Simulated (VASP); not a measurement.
# LiBr in VASP: one cell, several levels of theory, part 2 of 2

VASP 6.6.1, plane waves, PAW.

**3. r2SCAN at this geometry**

Input file INCAR:

```
ENCUT = 520.000000
SIGMA = 0.010000
EDIFF = 1.00e-07
ALGO = Normal
METAGGA = R2SCAN
PREC = Accurate
IBRION = -1
ISIF = 2
ISMEAR = 0
NBANDS = 12
NELM = 120
NSW = 0
LASPH = .TRUE.
LCHARG = .FALSE.
LWAVE = .FALSE.
LREAL = .FALSE.
```

Input file KPOINTS:

```
KPOINTS created by Atomic Simulation Environment
0
Gamma
8 8 8
0 0 0
```

Input file KPOINTS_OPT:

```
special points
6
Reciprocal
0.0000000000 0.0000000000 0.0000000000 1
0.5000000000 0.0000000000 0.5000000000 1
0.6250000000 0.2500000000 0.6250000000 1
0.3750000000 0.3750000000 0.7500000000 1
0.5000000000 0.5000000000 0.5000000000 1
0.5000000000 0.2500000000 0.7500000000 1
```

Input file POSCAR:

```
Li Br
 1.0000000000000000
    -0.0767073603000000    2.7395485831999999    2.7395485831999999
     2.7395485831999999   -0.0767073603000000    2.7395485831999999
     2.6628412229000000    2.6628412229000000    0.0000000000000000
 Li  Br
   1   1
Cartesian
  0.0000000000000000  0.0000000000000000  0.0000000000000000
  2.6628412229000000  2.6628412229000000  2.7395485831999999
```

Run with:

```bash
mpirun -np 1 vasp_std
```

Printed to the terminal (iteration lines stand in OSZICAR):

```text
POSCAR found type information on POSCAR LiBr
 POSCAR found :  2 types and       2 ions
 -----------------------------------------------------------------------------
|                                                                             |
|                                                                             |
|     You enforced a specific xc type in the INCAR file but a different       |
|     I HOPE YOU KNOW WHAT YOU ARE DOING!                                     |
|                                                                             |
 -----------------------------------------------------------------------------

 LDA part: xc-table for (None), standard interpolation
 POSCAR, INCAR and KPOINTS ok, starting setup
 FFT: planning ... GRIDC
 FFT: planning ... GRID_SOFT
 FFT: planning ... GRID
 WAVECAR not read
 entering main loop
 Start KPOINTS_OPT (optional k-point list driver)
k-point batch [1-6\6]
```

OSZICAR:

```text
N       E                     dE             d eps       ncg     rms          rms(c)
DAV:   1     0.271474068548E+02    0.27147E+02   -0.39720E+03  2280   0.770E+02
DAV:   2    -0.182708557341E+02   -0.45418E+02   -0.43758E+02  2888   0.138E+02
DAV:   3    -0.207288110936E+02   -0.24580E+01   -0.24520E+01  3004   0.335E+01
DAV:   4    -0.207888435925E+02   -0.60032E-01   -0.60003E-01  3080   0.504E+00
DAV:   5    -0.207895311210E+02   -0.68753E-03   -0.68752E-03  2992   0.505E-01    0.178E+00
DAV:   6    -0.191455810684E+02    0.16440E+01   -0.38858E-01  3032   0.434E+00    0.147E+00
DAV:   7    -0.191470968744E+02   -0.15158E-02   -0.17144E-01  2392   0.243E+00    0.398E-01
DAV:   8    -0.191436514794E+02    0.34454E-02   -0.40579E-02  2572   0.107E+00    0.425E-01
DAV:   9    -0.191426660585E+02    0.98542E-03   -0.37463E-03  2528   0.494E-01    0.407E-02
DAV:  10    -0.191424338349E+02    0.23222E-03   -0.58228E-04  2948   0.180E-01    0.395E-02
DAV:  11    -0.191427941610E+02   -0.36033E-03   -0.14223E-04  2604   0.986E-02    0.318E-02
DAV:  12    -0.191426408708E+02    0.15329E-03   -0.31000E-05  2520   0.405E-02    0.453E-03
DAV:  13    -0.191426413205E+02   -0.44975E-06   -0.45920E-07  2892   0.548E-03    0.270E-03
DAV:  14    -0.191426602763E+02   -0.18956E-04   -0.27527E-07  2500   0.439E-03    0.150E-03
DAV:  15    -0.191426616259E+02   -0.13496E-05   -0.32404E-09  1548   0.600E-04    0.592E-04
DAV:  16    -0.191426626548E+02   -0.10289E-05   -0.54563E-09  1356   0.480E-04    0.199E-05
DAV:  17    -0.191426630496E+02   -0.39480E-06   -0.34008E-10  1284   0.152E-04    0.427E-05
DAV:  18    -0.191426628596E+02    0.19000E-06   -0.51307E-11  1264   0.754E-05    0.140E-05
DAV:  19    -0.191426628658E+02   -0.61343E-08   -0.47897E-12  1252   0.175E-05
   1 F= -.19142663E+02 E0= -.19142663E+02  d E =-.345446E-25
       N       E                     dE             ncg
DAV:   1     0.111038696932E+04   -0.22695E+04      144
DAV:   2     0.812991477842E+03   -0.29740E+03      188
DAV:   3     0.796911354280E+03   -0.16080E+02      180
DAV:   4     0.796370280063E+03   -0.54107E+00      220
DAV:   5     0.796367966857E+03   -0.23132E-02      172
DAV:   6     0.796367931561E+03   -0.35296E-04      224
DAV:   7     0.796367931445E+03   -0.11567E-06      172
DAV:   8     0.796367931442E+03   -0.24988E-08      180
```

OUTCAR, selected sections:

```text
k-points           NKPTS =     95   k-points in BZ     NKDIM =     95   number of bands    NBANDS=     12

   NELECT =      10.0000    total number of electrons

   dimension x,y,z NGX =    30 NGY =   30 NGZ =   28
   dimension x,y,z NGXF=    60 NGYF=   60 NGZF=   56

  energy-cutoff  :      520.00
  volume of cell :       41.09
      direct lattice vectors                 reciprocal lattice vectors
    -0.076707360  2.739548583  2.739548583    -0.177540682  0.177540682  0.182511821
     2.739548583 -0.076707360  2.739548583     0.177540682 -0.177540682  0.182511821
     2.662841223  2.662841223  0.000000000     0.187769363  0.187769363 -0.182511821

 k-points in reciprocal lattice and weights: KPOINTS created by Atomic Simulation Env
   0.00000000  0.00000000  0.00000000       0.002
   0.12500000 -0.00000000  0.00000000       0.008
   0.25000000 -0.00000000  0.00000000       0.008
   0.37500000 -0.00000000  0.00000000       0.008
   0.50000000 -0.00000000  0.00000000       0.004
   0.12500000  0.12500000  0.00000000       0.004
   0.25000000  0.12500000  0.00000000       0.008
   0.37500000  0.12500000  0.00000000       0.008
[... 87 more k-points ...]

 E-fermi :   0.2872

 k-point     1 :       0.0000    0.0000    0.0000
  band No.  band energies     occupation
      1     -45.7106      2.00000
      2     -13.9191      2.00000
      3      -0.1479      2.00000
      4       0.0163      2.00000
      5       0.2185      2.00000
      6       5.9452      0.00000
      7      10.8172      0.00000
      8      11.2735      0.00000
      9      11.7142      0.00000
     10      13.4820      0.00000
     11      13.4940      0.00000
     12      13.6400      0.00000

 k-point     2 :       0.1250   -0.0000    0.0000
  band No.  band energies     occupation
      1     -45.7104      2.00000
      2     -13.8562      2.00000
      3      -0.6567      2.00000
      4      -0.0661      2.00000
      5       0.1710      2.00000
      6       6.4578      0.00000
      7      10.3598      0.00000
      8      11.0984      0.00000
      9      11.5012      0.00000
     10      12.2570      0.00000
     11      12.6287      0.00000
     12      13.9288      0.00000

 k-point     3 :       0.2500   -0.0000    0.0000
  band No.  band energies     occupation
      1     -45.7101      2.00000
      2     -13.6970      2.00000
      3      -1.7320      2.00000
      4      -0.1436      2.00000
      5       0.0615      2.00000
      6       6.9281      0.00000
      7      10.0528      0.00000
      8      10.3641      0.00000
      9      10.5334      0.00000
     10      12.9906      0.00000
     11      13.6027      0.00000
     12      14.3726      0.00000

 k-point     4 :       0.3750   -0.0000    0.0000
  band No.  band energies     occupation
      1     -45.7097      2.00000
      2     -13.5263      2.00000
      3      -2.6162      2.00000
      4      -0.2101      2.00000
      5      -0.0411      2.00000
      6       6.7017      0.00000
      7       9.2364      0.00000
      8       9.5650      0.00000
      9      11.9665      0.00000
     10      14.5949      0.00000
     11      14.9282      0.00000
     12      15.3841      0.00000

 k-point     5 :       0.5000   -0.0000    0.0000
  band No.  band energies     occupation
      1     -45.7096      2.00000
      2     -13.4518      2.00000
      3      -2.9491      2.00000
      4      -0.2359      2.00000
      5      -0.0818      2.00000
      6       6.5449      0.00000
      7       8.9511      0.00000
      8       9.2922      0.00000
      9      12.9168      0.00000
     10      15.3371      0.00000
     11      15.9576      0.00000
     12      16.9618      0.00000

 k-point     6 :       0.1250    0.1250    0.0000
  band No.  band energies     occupation
      1     -45.7104      2.00000
      2     -13.8281      2.00000
      3      -0.5020      2.00000
      4      -0.3630      2.00000
      5       0.0359      2.00000
      6       6.7306      0.00000
      7      10.2577      0.00000
      8      10.7557      0.00000
      9      11.1086      0.00000
     10      11.7555      0.00000
     11      14.2584      0.00000
     12      14.2755      0.00000

 k-point     7 :       0.2500    0.1250    0.0000
  band No.  band energies     occupation
      1     -45.7100      2.00000
      2     -13.6941      2.00000
      3      -1.4396      2.00000
      4      -0.3647      2.00000
      5      -0.1305      2.00000
      6       7.4726      0.00000
      7       9.5344      0.00000
      8       9.7675      0.00000
      9      11.3130      0.00000
     10      12.0035      0.00000
     11      14.4682      0.00000
     12      14.9667      0.00000

 k-point     8 :       0.3750    0.1250    0.0000
  band No.  band energies     occupation
      1     -45.7097      2.00000
      2     -13.5230      2.00000
      3      -2.3640      2.00000
      4      -0.4894      2.00000
      5      -0.2315      2.00000
      6       7.4623      0.00000
      7       8.9620      0.00000
      8      10.3924      0.00000
      9      10.4544      0.00000
     10      13.4714      0.00000
     11      15.7746      0.00000
     12      16.0237      0.00000

 k-point     9 :       0.5000    0.1250    0.0000
  band No.  band energies     occupation
      1     -45.7095      2.00000
      2     -13.4179      2.00000
      3      -2.8343      2.00000
      4      -0.6698      2.00000
      5      -0.2163      2.00000
      6       7.2330      0.00000
      7       8.8076      0.00000
      8       9.7667      0.00000
      9      11.9549      0.00000
     10      14.4982      0.00000
     11      16.6861      0.00000
     12      17.0444      0.00000

 k-point    10 :      -0.3750    0.1250    0.0000
  band No.  band energies     occupation
      1     -45.7096      2.00000
      2     -13.4513      2.00000
      3      -2.6874      2.00000
      4      -0.7812      2.00000
      5      -0.0937      2.00000
      6       7.2793      0.00000
      7       9.1297      0.00000
      8       9.6059      0.00000
      9      12.0241      0.00000
     10      15.1200      0.00000
     11      15.3750      0.00000
     12      16.0724      0.00000

[... the tables of k-points 11 to 95 left out ...]

  Total       -0.0723469     -0.0723469     -0.1048320      0.3099423      0.0000000      0.0000000
  in kB       -2.8210061     -2.8210061     -4.0876911     12.0855112      0.0000000      0.0000000
  external PRESSURE =      -3.2432345 kB  Pullay stress =       0.0000000 kB

 POSITION                                       TOTAL-FORCE (eV/Angst)
 -----------------------------------------------------------------------------------
      0.00000      0.00000      0.00000         0.000000     -0.000000      0.000000
      2.66284      2.66284      2.73955        -0.000000      0.000000      0.000000
 -----------------------------------------------------------------------------------
    total drift:                               -0.000000     -0.000000      0.000000

  FREE ENERGIE OF THE ION-ELECTRON SYSTEM (eV)
  ---------------------------------------------------
  free  energy   TOTEN  =       -19.1426628658 eV

  energy  without entropy=      -19.1426628658  energy(sigma->0) =      -19.14266287
```

Hardware: 1 MPI rank of Intel Xeon Platinum 8488C, shared host.

The levels at the points of KPOINTS_OPT are read from vasprun.xml.

Near the gap, in eV above the top of the last filled band v; c is the band after it:

```
point    v−1      v     c    c+1
    Γ  -0.20   0.00  5.73  10.60
    X  -1.37  -1.36  6.92   7.53
    U  -2.08  -1.08  7.26   9.33
    K  -1.98  -1.30  7.00   9.77
    L  -0.62  -0.51  6.06   8.37
    W  -2.39  -1.35  8.68   9.19
```

r2SCAN gives a direct gap of 5.73 eV at Γ. The pressure is -0.32 GPa; the forces vanish within 0.01 eV/Å.

**4. Summary**

What follows sums up all 2 parts.

| level | gap (eV) | pressure (GPa) | unnamed code: gap (eV) | unnamed code: pressure (GPa) |
| --- | --- | --- | --- | --- |
| PBE | 4.80 | 0.47 | 4.79 | 0.51 |
| r2SCAN | 5.73 | -0.32 | 5.67 | 0.07 |

The gap runs from 4.80 eV (PBE) to 5.73 eV (r2SCAN). At this one volume the pressure spans -0.3 GPa (r2SCAN) to 0.5 GPa (PBE): PBE wants the largest cell and r2SCAN the smallest. The two programs agree on the gap within 0.07 eV, far less than the spread between functionals. Each program uses its own PAW datasets and cutoff.

Wall-clock times with 2 atoms in the input: PBE single point, 49 s; r2SCAN single point, 3.4 min. They ran on one MPI rank of Intel Xeon Platinum 8488C. This isn't a like-for-like benchmark. The machines were shared with other jobs.
